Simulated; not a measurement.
Input and command of a calculation (plane waves; scalar-relativistic PAW potentials unless the input names others):

```yaml
crystal:
  lattice:
    - [3.8053768948, 0.0, 0.0]
    - [0.0, 3.8053768948, 0.0]
    - [0.0, 0.0, 4.7531851815]
  atoms:
    - { symbol: Sn, position: [0.0, 0.5, 0.2423986461] }
    - { symbol: Sn, position: [0.5, 0.0, 0.7576013539] }
    - { symbol: O, position: [0.0, 0.0, -0.0210385239] }
    - { symbol: O, position: [0.5, 0.5, 0.0] }
basis:
  ecutwfc: 30
kpoints:
  mp_grid: { grid: [12, 12, 10] }
hamiltonian:
  xc: pbesol
scf:
  occupations: { method: gaussian, width: 0.15 }
  max_iter: 60
output:
  forces: true
  eigenvalues: true
  stress: true
```

```bash
dft run input.yaml --threads 2 --pin off --max-ram 5120MiB --backend cpu --events-out ev --progress --plain --runs-dir out
```

What will the program do with this input?

The program refuses it, because of a cutoff far too low (basis.ecutwfc: 420 → 30). With the sound run's settings it is accepted.

Abridged log:
```
Error: inconsistent input (basis.ecutwfc, kpoints, scf.occupations.method): the automatic band count, capped at the 20 plane waves of the smallest per-k basis (k-point 246, counted from 0 among those solved), leaves no empty band above the 20 bands per channel that the deck's 40 electrons occupy, and the occupations search for the Fermi level (a smearing at a finite width, or tetrahedra): a level found among occupied bands alone can fill a metal as an insulator; raise basis.ecutwfc until the smallest per-k basis, which caps the automatic band count, holds at least 21 plane waves (see scf.n_ext ...
```